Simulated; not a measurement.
Crystal: Ge.

```
Ge
1.0
     0.00000    2.82891    2.82891
     2.82891    0.00000    2.82891
     2.82891    2.82891    0.00000
Ge
2
Direct
  0.75000 0.75000 0.75000
  0.50000 0.50000 0.50000
```

Base run:

* Program: an electronic-structure code
* Functional: PBE
* Potentials or basis: all-electron LAPW, scalar-relativistic
* Cutoff: 316 eV (chosen from the basis error)
* Basis error allowed: 0.001 eV/atom
* k mesh: 8 × 8 × 8
* Occupations: gaussian, width 0.017 eV
* Spin: no spin polarisation

Its results: band gap on the k mesh 0.04 eV, direct; pressure 3.6 GPa.

Problem. The run is repeated on the same cell with these changes: functional from PBE to r2SCAN; occupations from gaussian, width 0.017 eV to fermi-dirac, width 0.05 eV. What comes out?

Solution. Band gap on the k mesh 0.45 eV, direct; pressure 0.7 GPa.

Run times: of two timed runs behind this (inputs of 2 atoms), the shorter took 11 s of wall time and the longer 24 s, on one thread of Intel Xeon Platinum 8259CL (Skylake/Cascade Lake). The hosts were shared, and the program was a development build.
